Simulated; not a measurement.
SiOs, DFT, PBEsol, all-electron PAW with datasets made for the crystal, scalar-relativistic, run on 1 thread of Arm Neoverse V1 on a shared host.

Structure from Materials Project entry mp-10015 (possibly hypothetical), not relaxed further.

Command: `dft run input.yaml --threads 1 --pin off --max-ram 2048MiB --backend cpu --events-out ev --progress --plain --runs-dir out`

```yaml
crystal:
  lattice:
    - [2.937789, 0.0, 0.0]
    - [0.0, 2.937789, 0.0]
    - [0.0, 0.0, 2.937789]
  atoms:
    - { symbol: Si, position: [0.5, 0.5, 0.5] }
    - { symbol: Os, position: [0.0, 0.0, 0.0] }
kpoints:
  mp_grid: { grid: [11, 11, 11] }
  band_path:
    path:
      - [0.0, 0.0, 0.0]
      - [0.0, 0.5, 0.0]
      - [0.5, 0.5, 0.0]
      - [0.0, 0.0, 0.0]
      - [0.5, 0.5, 0.5]
      - [0.0, 0.5, 0.0]
      - [0.5, 0.5, 0.5]
      - [0.5, 0.5, 0.0]
    npoints: 8
scf:
  occupations: { method: fermi_dirac, width: 0.03 }
hamiltonian:
  xc: pbesol
  pseudopotentials: { kind: all_electron, datasets: crystal }
output:
  forces: true
  stress: true
  eigenvalues: true
  efg: { contact_densities: true }
```

How large is the problem that the program sets up?

56 irreducible k-points, 305 plane waves at Γ, 11 bands.

About how long does it take, and how much memory does it use?

15 s of wall time for 8 SCF iterations, with a peak of 0.47 GiB. Times on shared machines scatter by tens of per cent.

And the same cell and mesh by LAPW (all electrons), asked for forces, stress, eigenvalues, populations, dos and the same band path, on the same hardware?

25 s, peak memory 0.38 GiB.

And the same cell and mesh by PAW (frozen-core files), asked for forces, stress, eigenvalues, efg, populations, bader, dos, write_density, write_potential, elf and the same band path, on the same hardware?

21 s, peak memory 0.35 GiB.
